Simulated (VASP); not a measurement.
# ZnHgTe2 (P-4m2) in VASP: a series of runs, part 2 of 2

VASP 6.6.1. The steps go on from the part before.

## Step 4: Single point, PBE

Contents of INCAR:

```
SYSTEM = ZnHgTe2
ALGO = Fast
EDIFF = 1E-7
ENCUT = 520
GGA = PE
ISIF = 2
ISMEAR = 0
LASPH = .TRUE.
LCHARG = .FALSE.
LREAL = .FALSE.
LWAVE = .FALSE.
NBANDS = 26
NELM = 100
PREC = Accurate
SIGMA = 0.1
```

Contents of KPOINTS:

```
k-points
0
G
  4 4 2
  0 0 0
```

Contents of POSCAR:

```
ZnHgTe2
1.0
    4.4730647900      0.0000000000      0.0000000000
    0.0000000000      4.4730647900      0.0000000000
    0.0000000000      0.0000000000      6.3800597100
Zn Hg Te
1 1 2
Direct
    1.3600000000      1.3570000000      0.6510000000
    0.8600000000      0.8570000000      0.1510000000
    0.8600000000      1.3570000000      0.4232806900
    1.3600000000      0.8570000000      0.8787193100
```

Potentials or basis: VASP PAW PBE potentials, release 64 (Zn, Hg, Te).

On the command line:

```
> cat potpaw_PBE.64/Zn/POTCAR potpaw_PBE.64/Hg/POTCAR potpaw_PBE.64/Te/POTCAR > POTCAR
> mpirun -np 1 vasp_std > vasp.out
```

OUTCAR:

```text
SYSTEM = ZnHgTe2
   EDIFF = 1E-7
   ENCUT = 520
   GGA = PE
   ISIF = 2
   ISMEAR = 0
   LASPH = .TRUE.
   LREAL = .FALSE.
   NELM = 100
   PREC = Accurate

 ion  position               nearest neighbor table
   1  0.360  0.357  0.651-   4 2.67   4 2.67   3 2.67   3 2.67
   2  0.860  0.857  0.151-   3 2.83   3 2.83   4 2.83   4 2.83
   3  0.860  0.357  0.423-   1 2.67   1 2.67   2 2.83   2 2.83
   4  0.360  0.857  0.879-   1 2.67   1 2.67   2 2.83   2 2.83

  LATTYP: Found a simple tetragonal cell.
 ALAT       =     4.4730647900
 C/A-ratio  =     1.4263284816

  Lattice vectors:

 A1 = (   4.4730647900,   0.0000000000,   0.0000000000)
 A2 = (   0.0000000000,   4.4730647900,   0.0000000000)
 A3 = (   0.0000000000,   0.0000000000,   6.3800597100)

Analysis of symmetry for initial positions (statically):
=====================================================================
 Subroutine PRICEL returns:
 Original cell was already a primitive cell.

 Routine SETGRP: Setting up the symmetry group for a
 simple tetragonal supercell.

 Subroutine GETGRP returns: Found  8 space group operations
 (whereof  1 operations were pure point group operations)
 out of a pool of 16 trial point group operations.

The static configuration has the point symmetry C_1 .
 The point group associated with its full space group is D_2d.

Analysis of symmetry for dynamics (positions and initial velocities):
=====================================================================
 Subroutine PRICEL returns:
 Original cell was already a primitive cell.

 Routine SETGRP: Setting up the symmetry group for a
 simple tetragonal supercell.

 Subroutine GETGRP returns: Found  8 space group operations
 (whereof  1 operations were pure point group operations)
 out of a pool of 16 trial point group operations.

The dynamic configuration has the point symmetry C_1 .
 The point group associated with its full space group is D_2d.

 Subroutine INISYM returns: Found  8 space group operations
[... 108 lines left out ...]
     AMIX_MAG =   1.60;   BMIX_MAG =  1.00
  volume/ion in A,a.u.               =      31.91       215.36
  Fermi-wavevector in a.u.,A,eV,Ry     =   1.073571  2.028754 15.681448  1.152554
  Thomas-Fermi vector in A             =   2.209374
   LORBIT       =      0    0 simple, 1 ext, 2 COOP (PROOUT), +10 PAW based schemes
   GGA     = PE    functional components
   LHFCALC =     F    Hartree Fock is set to
   AEXX    =    0.0000 exact exchange contribution
   IVDW    =     0    specifies the selected vdW correction
   LEPSILON=     F    determine dielectric tensor
   LRPA    =     F    only Hartree local field effects (RPA)
 non-spin polarized calculation
 RMM-DIIS sequential band-by-band and
 Gauss-broadening in eV      SIGMA  =   0.10
  energy-cutoff  :      520.00
  volume of cell :      127.65
 maximum number of plane-waves:      3467
 NGX is ok and might be reduce to    36
   NGX = 17   NGY = 17   NGZ = 23

 number of electron      35.9999994 magnetization

 Free energy of the ion-electron system (eV)
  ---------------------------------------------------
  ext. energy  EPLUGINS =         0.00000000
  ---------------------------------------------------
  free energy    TOTEN  =        -8.69292956 eV

  energy without entropy =       -8.68838505  energy(sigma->0) =       -8.69065731

 E-fermi :   2.9617     XC(G=0):  -8.7207

 val. band max:        2.9126918129   @ k =   0.0000   0.0000   0.0000
 cond. band min:       2.9636016434   @ k =   0.0000   0.0000   0.0000
 fundamental gap:      0.0509098305
 Fermi energy:         2.9616602586

 k-point     1 :       0.0000    0.0000    0.0000
  band No.  band energies     occupation
      1      -8.8240      2.00000
      2      -7.8861      2.00000
      3      -4.1422      2.00000
      4      -4.1422      2.00000
      5      -4.1373      2.00000
      6      -4.0480      2.00000
[... 337 lines left out ...]
     25       8.8964      0.00000
     26       9.2005      0.00000

------------------------ aborting loop because EDIFF is reached ----------------------------------------

  FORCE on cell =-STRESS in cart. coord.  units (eV):
  Direction    XX          YY          ZZ          XY          YZ          ZX
  --------------------------------------------------------------------------------------
  -------------------------------------------------------------------------------------
  Total        1.3183405      1.3183405      1.0979022      0.0000000     -0.0000000      0.0000000
  in kB       16.5463819     16.5463819     13.7796790      0.0000000     -0.0000000      0.0000000
  external PRESSURE =      15.6241476 kB  Pullay stress =       0.0000000 kB

 VOLUME and BASIS-vectors are now :
 -----------------------------------------------------------------------------
  energy-cutoff  :      520.00
  volume of cell :      127.65
      direct lattice vectors                 reciprocal lattice vectors
     4.473064790  0.000000000  0.000000000     0.223560366  0.000000000  0.000000000
     0.000000000  4.473064790  0.000000000     0.000000000  0.223560366  0.000000000
     0.000000000  0.000000000  6.380059710     0.000000000  0.000000000  0.156738345

 POSITION                                       TOTAL-FORCE (eV/Angst)
 -----------------------------------------------------------------------------------
      1.61030      1.59688      4.15342         0.000000     -0.000000      0.000000
      3.84684      3.83342      0.96339        -0.000000      0.000000      0.000000
      3.84684      1.59688      2.70056         0.000000      0.000000      0.002013
      1.61030      3.83342      5.60628         0.000000      0.000000     -0.002013
 -----------------------------------------------------------------------------------
    total drift:                                0.000060      0.000179     -0.000013

  FREE ENERGIE OF THE ION-ELECTRON SYSTEM (eV)
  ---------------------------------------------------
  free  energy   TOTEN  =        -8.6929295640 eV

  energy  without entropy=       -8.6883850498  energy(sigma->0) =       -8.69065731
```

stdout:

```text
POSCAR found type information on POSCAR ZnHgTe
 POSCAR found :  3 types and       4 ions
 scaLAPACK will be used
 LDA part: xc-table for (Slater+PW92), standard interpolation
 POSCAR, INCAR and KPOINTS ok, starting setup
 FFT: planning ... GRIDC
 FFT: planning ... GRID_SOFT
 FFT: planning ... GRID
 WAVECAR not read
 entering main loop
```

It took 20 s on 1 thread of Intel Xeon 6975P-C (Granite Rapids), shared host; peak memory 0.25 GiB.

Results:

| Quantity | Value |
| --- | --- |
| Free energy | -8.6929 eV |
| Pressure | 1.6 GPa |
| Band gap on the k mesh | 0.05 eV, direct |

Forces on the atoms (eV/Å):
```
Zn   0.000  0.000  0.000
Hg   0.000  0.000  0.000
Te   0.000  0.000  0.002
Te   0.000  0.000 -0.002
```

Levels at points of the mesh, in eV from the valence-band top:
```tsv
k point	band 14	band 15	band 16	band 17	band 18	band 19	band 20	band 21	band 22	band 23
(0.00, 0.00, 0.00)	-2.22	-2.22	-0.21	0.00	0.00	0.05	2.07	2.63	4.35	4.35
(0.50, 0.00, 0.00)	-4.14	-2.62	-2.32	-1.27	-0.70	2.52	2.58	4.76	5.24	5.44
(0.50, 0.50, 0.00)	-5.01	-2.29	-2.11	-2.11	-2.02	1.31	2.47	2.47	2.78	8.87
(0.00, 0.00, 0.50)	-2.80	-1.59	-1.59	-0.99	-0.99	2.22	2.25	3.15	3.42	6.21
(0.50, 0.00, 0.50)	-5.01	-1.27	-0.95	-0.92	-0.63	0.78	1.48	4.65	5.02	5.06
(0.50, 0.50, 0.50)	-5.00	-2.79	-2.50	-2.50	-2.46	3.21	4.12	4.75	4.75	5.39
```

Caveat: the k mesh is coarse (spacing up to 0.49 Å⁻¹), so the values aren't converged; spin-orbit coupling is left out, which moves the levels of the heavy elements. As with any semilocal functional, this PBE gap is likely too small.
